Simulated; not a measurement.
Density of states of MnCuAs (P4/nmm, a = 3.542 Å, b = 3.542 Å, c = 6.381 Å, α = 90.00°, β = 90.00°, γ = 90.00°), in states per eV and primitive cell, averaged over bins of 0.5 eV. Theory: DFT PBEsol, scalar-relativistic, plane waves, PAW.

Cutoff 420 eV; k points 10×10×6 on the computed 6-atom cell (Γ-centred); Gaussian smearing, width 0.10 eV; collinear spin from starting moments -3 -3 0 0 0 0 μB.

The cell is relaxed at this level. The states (both spins) are summed by tetrahedra on a 15×15×9 mesh at the self-consistent density. Energies are bin centres; the table starts no lower than −8 eV and ends at 6 eV, or lower where the solved bands end.

It is a metal at this level.

```csv
E − E_F (eV),total,Mn 3d up,Mn 3d down,Cu 3d down,Cu 3d up,As 4p down,As 4p up,Cu 4s up,Cu 4s down,Mn 4s down,Mn 4s up
-7.80,0.44,0.00,0.02,0.02,0.01,0.18,0.06,0.03,0.06,0.04,0.01
-7.30,2.39,0.05,0.14,0.13,0.07,0.74,0.51,0.16,0.22,0.13,0.09
-6.80,3.25,0.11,0.14,0.22,0.27,0.71,0.95,0.30,0.19,0.08,0.11
-6.30,1.58,0.04,0.08,0.20,0.20,0.38,0.38,0.07,0.07,0.04,0.04
-5.80,2.67,0.06,0.22,0.41,0.34,0.72,0.52,0.09,0.10,0.06,0.04
-5.30,5.14,0.13,0.48,1.11,0.85,1.29,0.92,0.07,0.06,0.04,0.05
-4.80,6.80,0.25,0.58,1.51,2.07,0.86,1.31,0.03,0.02,0.02,0.02
-4.30,10.92,0.24,0.77,4.54,3.89,0.49,0.55,0.04,0.06,0.07,0.05
-3.80,5.95,0.19,0.60,1.64,2.62,0.20,0.45,0.02,0.02,0.02,0.04
-3.30,11.41,0.14,1.83,4.90,3.70,0.32,0.26,0.02,0.05,0.02,0.03
-2.80,8.27,0.40,1.44,2.42,2.94,0.26,0.50,0.07,0.02,0.01,0.02
-2.30,6.65,0.74,2.45,1.10,1.20,0.13,0.75,0.03,0.04,0.02,0.01
-1.80,8.71,0.51,5.78,0.68,0.72,0.25,0.49,0.01,0.04,0.04,0.00
-1.30,2.08,0.30,1.12,0.16,0.08,0.17,0.07,0.01,0.01,0.01,0.00
-0.80,3.37,1.21,0.84,0.18,0.22,0.31,0.10,0.13,0.01,0.03,0.01
-0.30,4.04,1.54,1.03,0.18,0.12,0.48,0.07,0.06,0.05,0.07,0.02
0.20,3.90,1.85,0.74,0.10,0.11,0.53,0.13,0.03,0.06,0.05,0.02
0.70,4.87,3.15,0.46,0.08,0.10,0.50,0.13,0.03,0.06,0.03,0.04
1.20,5.10,3.39,0.31,0.07,0.09,0.47,0.21,0.04,0.05,0.08,0.09
1.70,2.40,1.13,0.14,0.04,0.06,0.26,0.23,0.06,0.06,0.10,0.07
2.20,3.43,1.75,0.09,0.03,0.04,0.21,0.46,0.12,0.12,0.13,0.13
2.70,2.69,0.84,0.09,0.02,0.03,0.23,0.39,0.12,0.24,0.13,0.11
3.20,2.14,0.34,0.06,0.02,0.02,0.20,0.27,0.19,0.27,0.14,0.14
3.70,2.29,0.28,0.05,0.02,0.02,0.20,0.28,0.28,0.32,0.16,0.14
4.20,2.22,0.19,0.04,0.02,0.02,0.18,0.22,0.33,0.27,0.16,0.15
4.70,2.15,0.13,0.04,0.01,0.01,0.17,0.19,0.30,0.22,0.15,0.15
5.20,2.31,0.10,0.05,0.01,0.01,0.18,0.15,0.19,0.17,0.18,0.12
5.70,2.45,0.13,0.03,0.01,0.01,0.11,0.16,0.10,0.07,0.16,0.17
```

The columns after the total are the main Löwdin projections on the occupied valence shells of the potentials; 2 others are left out. The rest of the total lies in those, in shells that are empty in the free atom, which aren't projected, and between the atoms.

The run saw a state lower than the one given here. Only parallel moments were tried here.

Only this magnetic start was tried.

Whether MnCuAs exists in this form wasn't checked.

Cost: 1 run of about 3.4 core-minutes, on Arm Neoverse V1 (shared hosts).